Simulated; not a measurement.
**¹⁷O NMR of the central transition in AlPO4**

Cell: a computed structure from the Materials Project (it need not be an observed phase).

```cif
data_AlPO4
_symmetry_space_group_name_H-M 'R-3:H'
_symmetry_Int_Tables_number 148
_cell_length_a 13.7857
_cell_length_b 13.7857
_cell_length_c 14.8864
_cell_angle_alpha 90.000
_cell_angle_beta 90.000
_cell_angle_gamma 120.000
loop_
_atom_site_label
_atom_site_type_symbol
_atom_site_symmetry_multiplicity
_atom_site_Wyckoff_symbol
_atom_site_fract_x
_atom_site_fract_y
_atom_site_fract_z
Al Al 18 f 0.1037 0.4399 0.5631
P P 18 f 0.6701 0.5625 0.4411
O13 O 18 f 0.3571 0.0102 0.4997
O15 O 18 f 0.0763 0.6702 0.6571
O16 O 18 f 0.7812 0.5718 0.4656
O17 O 18 f 0.8910 0.8008 0.1241
```

One atom of each set is listed; the run and its k-mesh use a cell of 36 atoms with edges of 9.38, 9.38, 9.38 Å.

All values are calculated (DFT, PBE, plane waves and PAW, scalar-relativistic, 420 eV cutoff, Γ-centred 3×3×3 k-points, Fermi–Dirac smearing 0.02 eV), not measured.

¹⁷O has I = 5/2 and Q = -25.58 mb (Pyykkö 2018); at 35.2 T its Larmor frequency is ν₀ = 203.3 MHz. Only the quadrupole interaction is simulated: positions count from each site's isotropic chemical shift, and J coupling is left out, as are shift anisotropy and dipolar coupling, which fast spinning averages.

(1) What does the ¹⁷O spectrum (fast magic-angle spinning) show for each site?

## Answers

(1) 

```
site                                first shell  C_Q (MHz)     η  P_Q (MHz)  δ_QIS (ppm)  breadth (kHz)
 O13  1 P at 1.52 Å, 1 Al at 1.73 Å, angle 146°      -6.50  0.10       6.51        -6.15           2.76
 O15  1 P at 1.52 Å, 1 Al at 1.74 Å, angle 149°      -6.45  0.10       6.46        -6.07           2.72
 O16  1 P at 1.52 Å, 1 Al at 1.73 Å, angle 150°      -6.55  0.10       6.56        -6.25           2.80
 O17  1 P at 1.53 Å, 1 Al at 1.74 Å, angle 149°      -6.42  0.07       6.42        -5.99           2.66
```

δ_QIS = −(ν_Q²/30ν₀²)[I(I+1) − 3/4](1 + η²/3) × 10⁶ ppm with ν_Q = 3|C_Q|/[2I(2I−1)]; it falls as 1/B₀² in ppm, and the breadth as 1/B₀ in kHz.

At O13, O15, O16 and O17 V_zz points along the shorter of its two bonds, to P (within 9°) in each case.

The largest force is 0.7 eV/Å, so the atoms aren't at the calculated equilibrium and relaxing them would move these values.

The run took 81 s of wall time (81 s of CPU time) and 1.3 GiB at its peak, on 1 thread of Intel Xeon Platinum 8375C CPU @ 2.90GHz (Ice Lake) (x86_64; 48 cores open to the job, memory cap 2.5 GiB, no GPU), a shared host with a load of 0.5 a core.
